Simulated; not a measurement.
# Mg3Sb2 (P-3m1): notebook, part 2 of 2

Earlier steps stand in the parts before.

**3. Relaxation of cell and atoms, PBE**

Contents of input.yaml:

```yaml
crystal:
  lattice:
    - [4.582, 0.0, 0.0]
    - [-2.291, 3.9681284001, 0.0]
    - [0.0, 0.0, 7.244]
  atoms:
    - { symbol: Sb, position: [0.6666666667, 0.3333333333, 0.765] }
    - { symbol: Sb, position: [0.3333333333, 0.6666666667, 0.235] }
    - { symbol: Mg, position: [0.0, 0.0, 0.0] }
    - { symbol: Mg, position: [0.6666666667, 0.3333333333, 0.37] }
    - { symbol: Mg, position: [0.3333333333, 0.6666666667, 0.63] }
hamiltonian:
  xc: pbe
  pseudopotentials: { kind: nc }
kpoints:
  mp_grid: { grid: [7, 7, 4] }
scf:
  occupations: { method: fermi_dirac, width: 0.05 }
output:
  forces: true
  stress: true
  eigenvalues: true
  write_density: true
  write_potential: true
  elf: true
  volumetric_format: npy
relax:
  f_tol: 0.01
  max_steps: 40
  cell: { stress_tol: 0.05 }
```

Potentials or basis: NC.

On the command line:

```sh
$ dft run input.yaml --threads 2 --pin off --max-ram 5632MiB --backend cpu --events-out ev --progress --plain --runs-dir out
```

The log of the run:

```text
Warning: RAYON_NUM_THREADS=2 ignored (pool sized by the plan → 2); use --threads N
Engine: dft, aarch64-unknown-linux-gnu
Pseudopotentials: kind: nc
Pseudopotential: Sb, nc, valence charge 15, recommended cutoff 1088.45545 eV (normal), Sb.nc.paw
Pseudopotential: Mg, nc, valence charge 10, recommended cutoff 1142.878222 eV (normal), Mg.nc.paw
Functional definition: PBE
  parameter kappa = 0.804
  parameter beta = 0.06672455060314922
  exchange = pbe_x(kappa = kappa, mu = beta*pi^2/3)
  correlation = pbe_c(beta = beta)
Crystal: 5 atoms, lattice volume = 131.710 Å³
Basis set: ecut = 1142.878222 eV, 11559 PW (Γ), exchange–correlation on 108×108×160 points (8 copies of the dense FFT grid, shifted against one another)
Bands: 36, of which v1, the nominal top of the filled ones, is band 30 counted from 1 (29 counted from 0)
Symmetry: 12 space group operations
Space group: P-3m1 (ITA 164), of the structure as read, at distance tolerance 5.1e-5 Å
k-points: 28 of 196
Non-local potential: Sb, projectors of the file, l = 0: 3, l = 1: 3, l = 2: 2, l = 3: 2
Non-local potential: Mg, projectors of the file, l = 0: 2, l = 1: 2
Initial density: superposition of atomic densities (chi_scale 0.1, normalization cell, long waves kept (reshape's long-wave potential 0.05 eV rms))
Initial wavefunctions: pseudopotential atomic-orbital guess
Functional: x = pbe(κ = 0.804, μ = 0.2195149727645171), c = pbe(β = 0.06672455060314922)
SCF iter   1: F=—  HF=-10011.961347 eV  |F-HF|=—  |Δ(HF+E_count)|=         —  Δρ=3.69e-2  dr2=1.66e0  ethr=3.10e-3  ⟨swp⟩=17.6  Hψ=7231  notcnv=0  defer=1
preconditioner: auto → Resta (q_TF=auto, 2.393 Å⁻¹)  ε∞=4.3  [insulator: Δε(μ)=0.397 eV  Ē_g=7.131 eV  σ=0.050 eV  W_gap=0.94  n_scr=34 (ndim 8)  ℏωp=12.9 eV  f_vac=0.003  D(μ)=0.03/eV (n_scr^D=0)  ε∞_Penn≈4.3]
SCF iter   2: F=—  HF=-10011.557384 eV  |F-HF|=—  |Δ(HF+E_count)|=   4.04e-1  Δρ=1.70e-2  dr2=3.03e-1  ethr=2.77e-3  ⟨swp⟩=4.7  Hψ=2052  notcnv=0  defer=28
SCF iter   3: F=—  HF=-10011.515766 eV  |F-HF|=—  |Δ(HF+E_count)|=   4.16e-2  Δρ=4.73e-3  dr2=2.69e-2  ethr=5.05e-4  ⟨swp⟩=5.1  Hψ=2428  notcnv=0  defer=28
SCF iter   4: F=—  HF=-10011.521056 eV  |F-HF|=—  |Δ(HF+E_count)|=   5.29e-3  Δρ=1.01e-3  dr2=1.53e-3  ethr=4.49e-5  ⟨swp⟩=3.8  Hψ=1768  notcnv=0  defer=28
SCF iter   5: F=—  HF=-10011.521308 eV  |F-HF|=—  |Δ(HF+E_count)|=   2.53e-4  Δρ=3.09e-4  dr2=2.18e-4  ethr=2.54e-6  ⟨swp⟩=3.3  Hψ=1775  notcnv=0  defer=28
SCF iter   6: F=—  HF=-10011.521474 eV  |F-HF|=—  |Δ(HF+E_count)|=   1.65e-4  Δρ=1.04e-4  dr2=2.90e-5  ethr=3.64e-7  ⟨swp⟩=3.6  Hψ=1569  notcnv=0  defer=28
SCF iter   7: F=—  HF=-10011.521111 eV  |F-HF|=—  |Δ(HF+E_count)|=   3.62e-4  Δρ=3.20e-5  dr2=1.71e-6  ethr=4.83e-8  ⟨swp⟩=3.3  Hψ=1489  notcnv=0  defer=28
SCF iter   8: F=-10011.521113 eV  HF=-10011.521113 eV  |F-HF|=2.40e-8  |Δ(HF+E_count)|=   1.85e-6  Δρ=7.08e-6  dr2=5.71e-8  ethr=1.67e-10  ⟨swp⟩=26.3  Hψ=11019  notcnv=0
SCF 1 converged in 8 iterations: F = -10011.521113 eV  dr2 = 5.71e-8
relax step   1: F+E_penalty+E_count = -10011.52111327 eV  Δ(F+E_penalty+E_count) = +0.000e0 eV  max|allowed force component| = 4.816e-1 eV/Å  Δτ_max = 0.0000 Å  P = +0.920 GPa  Ω = 131.710 Å³  (8 SCF iters, dr2 threshold 1.00e-7 eV, accepted)
[... 43 lines left out ...]
SCF iter   2: F=—  HF=-10011.558933 eV  |F-HF|=—  |Δ(HF+E_count)|=   6.19e-4  Δρ=8.22e-6  dr2=1.33e-8  ethr=5.21e-11  ⟨swp⟩=4.8  Hψ=2788  notcnv=0
SCF iter   3: F=—  HF=-10011.558933 eV  |F-HF|=—  |Δ(HF+E_count)|=   1.24e-8  Δρ=1.66e-6  dr2=2.69e-9  ethr=2.22e-11  ⟨swp⟩=3.1  Hψ=1561  notcnv=0
SCF iter   4: F=—  HF=-10011.558933 eV  |F-HF|=—  |Δ(HF+E_count)|=   3.78e-9  Δρ=1.15e-6  dr2=5.44e-10  ethr=4.48e-12  ⟨swp⟩=2.8  Hψ=1407  notcnv=0
SCF iter   5: F=—  HF=-10011.558933 eV  |F-HF|=—  |Δ(HF+E_count)|=  5.98e-10  Δρ=5.59e-7  dr2=5.90e-11  ethr=1.00e-12  ⟨swp⟩=3.1  Hψ=1493  notcnv=0
SCF iter   6: F=-10011.558933 eV  HF=-10011.558933 eV  |F-HF|=1.82e-12  |Δ(HF+E_count)|=  1.82e-12  Δρ=2.16e-7  dr2=6.37e-12  ethr=1.00e-12  ⟨swp⟩=14.8  Hψ=6694  notcnv=0
SCF 5 converged in 6 iterations: F = -10011.558933 eV  dr2 = 6.37e-12
relax step   5: F+E_penalty+E_count = -10011.55893332 eV  Δ(F+E_penalty+E_count) = -1.292e-4 eV  max|allowed force component| = 5.268e-3 eV/Å  Δτ_max = 0.0000 Å  P = +0.028 GPa  Ω = 132.955 Å³  stress off target by 4.25e-2 GPa  SCF on the basis re-selected at this cell (its energy is not comparable with the rows above)  (6 SCF iters)
basis re-selected at this cell: Δ(F+E_penalty+E_count) = -1.292e-4 eV, ΔP = +0.004 GPa vs the last step (what re-selecting the basis moved, of the pressure what is left beyond the Pulay correction that the steps carried, after the strain that the cell walked since its last selection, with what the two solves' SCF thresholds leave and, on support functions, any second-order correction that the steps lacked; it is no measure of the basis error at this ecutwfc). The dense FFT grid was sized anew with the basis: this SCF ran on 54×54×81 points, the steps before it on 54×54×80, so part of this shift can come from that change (see relax.cell in the input reference). This SCF's stress stands 4.25e-2 GPa from its target on what of the cell is left free (relax.cell.stress_tol is 5.00e-2 GPa) and its largest allowed force component is 5.27e-3 eV/Å (relax.f_tol is 1.00e-2 eV/Å): within both
SCF converged after 6 iterations
Free energy (F): -10011.558933 eV
Harris-Foulkes:  -10011.558933 eV  (|F-HF|=1.82e-12)
Internal energy: -10011.557914 eV  (E = F + TS)
E sigma→0 (E₀):  -10011.558424 eV
Entropy (-TS):   -0.001019 eV (-0.204 meV/atom)
Fermi energy:    7.336425 eV
--- Per-component energies (eV) ---
  E_band       = -1434.076813
  E_kinetic    = 5925.340583
  E_local      = -7654.105292  (includes V_loc(G=0)·N_el)
  E_nonlocal   = -4418.863357
  E_hartree    = 3173.273574
  E_xc         = -2060.686558
  E_vxc        = -1632.995888  (∫ρ·V_xc dr)
  E_ewald      = -4976.516864
  E_smearing   = -0.001019  (= −TS)
  E_closure    = 0.000000  (closes the sum)
  Σ components = -10011.558933   (vs F -10011.558933, Δ=0.00e0)
--- Forces (eV/Å), atoms counted from 1 ---
  atom   1  Sb    -0.00000000     0.00000000    -0.00477256
  atom   2  Sb    -0.00000000    -0.00000000     0.00477256
  atom   3  Mg    -0.00000000     0.00000000     0.00000000
  atom   4  Mg    -0.00000000    -0.00000000    -0.00526799
  atom   5  Mg     0.00000000     0.00000000     0.00526799
  max |Σ_I F_I| component: 6.94e-18 eV/Å
--- Stress (GPa, compression-positive) ---
        0.042450       0.000000       0.000000
        0.000000       0.042450       0.000000
       -0.000000       0.000000      -0.000294
  P = ⅓ Tr σ = 0.0282 GPa (0.282 kbar)
--- Band table (eV; the first three rows and the last of 28) ---
  k-point 0: bands = ["-69.7371", "-69.0659", "-69.0649", "-36.4868", "-36.4788", "-36.4788", "-35.8375", "-35.8375", "-35.8356", "-35.8325", "-35.8325", "-35.8304", "-20.9566", "-20.9566", "-20.9564", "-20.9564", "-20.9524", "-20.9523", "-20.9385", "-20.9385", "-20.9358", "-20.9358", "-2.9613", "-1.7418", "2.4224", "6.2010", "6.2010", "6.8915", "6.8915", "7.2796", "8.2946", "8.4687", "10.3289", "10.3289", "11.1181", "11.3354"]
  k-point 1: bands = ["-69.7371", "-69.0659", "-69.0649", "-36.4868", "-36.4788", "-36.4788", "-35.8375", "-35.8375", "-35.8356", "-35.8325", "-35.8325", "-35.8304", "-20.9568", "-20.9568", "-20.9562", "-20.9562", "-20.9524", "-20.9523", "-20.9385", "-20.9385", "-20.9358", "-20.9358", "-2.8355", "-1.9849", "2.9570", "5.9318", "6.2952", "6.2952", "6.7877", "6.7877", "8.6305", "9.1281", "10.1005", "10.1005", "11.0264", "11.1250"]
  k-point 2: bands = ["-69.7371", "-69.0659", "-69.0649", "-36.4868", "-36.4788", "-36.4788", "-35.8375", "-35.8375", "-35.8356", "-35.8325", "-35.8325", "-35.8304", "-20.9568", "-20.9568", "-20.9561", "-20.9561", "-20.9524", "-20.9523", "-20.9385", "-20.9385", "-20.9358", "-20.9358", "-2.5678", "-2.3568", "4.2224", "4.3041", "6.5124", "6.5124", "6.5590", "6.5590", "9.0272", "9.0781", "9.9806", "9.9806", "10.8410", "10.8410"]
  k-point 27: bands = ["-69.7371", "-69.0655", "-69.0653", "-36.4868", "-36.4789", "-36.4789", "-35.8384", "-35.8378", "-35.8374", "-35.8319", "-35.8306", "-35.8304", "-20.9574", "-20.9568", "-20.9565", "-20.9555", "-20.9511", "-20.9510", "-20.9376", "-20.9368", "-20.9363", "-20.9354", "-1.6185", "-1.5782", "2.9181", "2.9914", "3.6774", "4.2134", "6.2028", "6.2600", "8.9332", "9.0858", "9.9798", "10.0186", "11.5204", "11.8204"]
--- Relaxed structure (4 steps of the walk, 4 accepted, 1 SCFs on fresh bases) ---
  F+E_penalty+E_count = -10011.55893332 eV   max|allowed force component| = 5.268e-3 eV/Å   (the final SCF, on the basis selected at the relaxed cell)
  cell:  # Å, volume = 132.9554 Å³
    - [4.595784102381044, 0.0, 3.768966018238295e-18]
    - [-2.297892051190522, 3.980065782970648, -1.8844830091191474e-18]
    - [5.9586184714659206e-18, -3.838903677210642e-33, 7.268687746411235]
  atoms:
    - { symbol: Sb, position: [0.6666666666666666, 0.3333333333333333, 0.7745475539423416] }
    - { symbol: Sb, position: [0.3333333333333333, 0.6666666666666666, 0.2254524460576582] }
    - { symbol: Mg, position: [8.855867424952777e-35, 5.66241321320082e-35, 0.0] }
    - { symbol: Mg, position: [0.6666666666666666, 0.3333333333333333, 0.36797796537048505] }
    - { symbol: Mg, position: [0.3333333333333333, 0.6666666666666666, 0.6320220346295147] }
```

Wall time 1.7 min (2 threads of Arm Neoverse V1, shared host); peak memory 0.86 GiB.

Results:

* Free energy: -10011.5589 eV
* Relaxed volume: 26.59 Å³/atom
* Relaxed cell: a = 4.596 Å, b = 4.596 Å, c = 7.269 Å, α = 90.00°, β = 90.00°, γ = 120.00°
* Space group after relaxing (to 0.05 Å): P-3m1 (No. 164)
* Energy gained by relaxing: 7.6 meV/atom
* Ionic steps: 5
* Pressure after relaxing: 0.0 GPa
* Largest force after relaxing: 0.005 eV/Å
* Band gap on the k mesh: 0.21 eV, indirect (least direct gap 1.02 eV)

Forces on the atoms (eV/Å):
```
Sb   0.000  0.000 -0.005
Sb   0.000  0.000  0.005
Mg   0.000  0.000  0.000
Mg   0.000  0.000 -0.005
Mg   0.000  0.000  0.005
```

Step by step:
| step | energy change (eV) | largest force (eV/Å) | volume (Å³) |
| --- | --- | --- | --- |
| 1 | 0.0000 | 0.4816 | 131.71 |
| 2 | -0.0114 | 0.3674 | 133.64 |
| 3 | -0.0375 | 0.0292 | 133.17 |
| 4 | -0.0377 | 0.0053 | 132.96 |
| 5 | -0.0378 | 0.0053 | 132.96 |

Final structure:
```yaml
crystal:
  lattice:
    - [4.59578, 0.00000, 0.00000]
    - [-2.29789, 3.98007, 0.00000]
    - [0.00000, 0.00000, 7.26869]
  atoms:
    - { symbol: Sb, position: [0.66667, 0.33333, 0.77455] }
    - { symbol: Sb, position: [0.33333, 0.66667, 0.22545] }
    - { symbol: Mg, position: [0.00000, 0.00000, 0.00000] }
    - { symbol: Mg, position: [0.66667, 0.33333, 0.36798] }
    - { symbol: Mg, position: [0.33333, 0.66667, 0.63202] }
```

Levels at points of the mesh, in eV from the valence-band top:
```csv
k point,band 27,band 28,band 29,band 30,band 31,band 32,band 33,band 34
"(0.00, 0.00, 0.00)",-1.08,-0.39,-0.39,0.00,1.02,1.19,3.05,3.05
"(0.00, 0.00, -0.50)",-0.77,-0.77,-0.72,-0.72,1.75,1.80,2.70,2.70
```

Caveat: odd divisions of the mesh miss points on the zone boundary, where band edges often lie, so the gap on the mesh can be too wide; the plane-wave basis is chosen anew once the cell has moved, so the energies of steps on either side of that aren't comparable; spin-orbit coupling is left out, which moves the levels of the heavy elements. Zero-point motion and thermal expansion aren't in these numbers.
